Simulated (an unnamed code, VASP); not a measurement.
RbH in VASP and in the unnamed code

```
CELL_PARAMETERS angstrom
3.02219 3.02219 0.00000
-3.02219 3.02219 0.00000
0.00000 0.00000 5.86304
ATOMIC_POSITIONS crystal
Rb 0.00000 0.00000 0.00000
Rb 0.50000 0.50000 0.50000
H 0.50000 0.50000 0.00000
H 0.00000 0.00000 0.50000
```

Change from the starting cell: strain along c alone, the other axes held, atoms relaxed: -3.0 %.

Alike in both runs: task single point; functional PBE; k mesh 6 × 6 × 4; occupations gaussian, width 0.02 eV; no spin polarisation.

|  | VASP | unnamed code |
| --- | --- | --- |
| version | VASP 6.6.1 | unnamed code |
| potentials or method | VASP PAW PBE potentials, release 64 (Rb_sv, H) | scalar-relativistic, plane waves, PAW |
| plane-wave cutoff (eV) | 520 | 420 |
| valence electrons in the cell | 20 | 20 |

The unnamed code gave:

* gap on the k mesh at the Fermi level (eV): 2.90
* least direct gap on the mesh (eV): 2.90
* pressure (GPa): 0.4
* largest component of the traceless stress (GPa): 0.47

Problem. Which values does VASP return?

Solution. gap on the k mesh at the Fermi level (eV): 2.90; least direct gap on the mesh (eV): 2.90; pressure (GPa): 0.4; largest component of the traceless stress (GPa): 0.48.

A k mesh can miss the band edges.

Run times:

|  | VASP | unnamed code |
| --- | --- | --- |
| wall time | not given | 4.2 s |
| run on | 1 core | 1 thread |
| processor | Intel Xeon Platinum 8259CL (Skylake/Cascade Lake) | not recorded |
| launch command | `mpirun -np 1 vasp_std > vasp.out` | `dft run input.yaml --threads 1 --pin off --max-ram 1331MiB --backend cpu --events-out ev --progress --plain --runs-dir out` |

Each run was timed once on a shared host, so it is rough. A run may also have computed things that aren't shown. The unnamed code was a development build. These times show the scale of the cost.
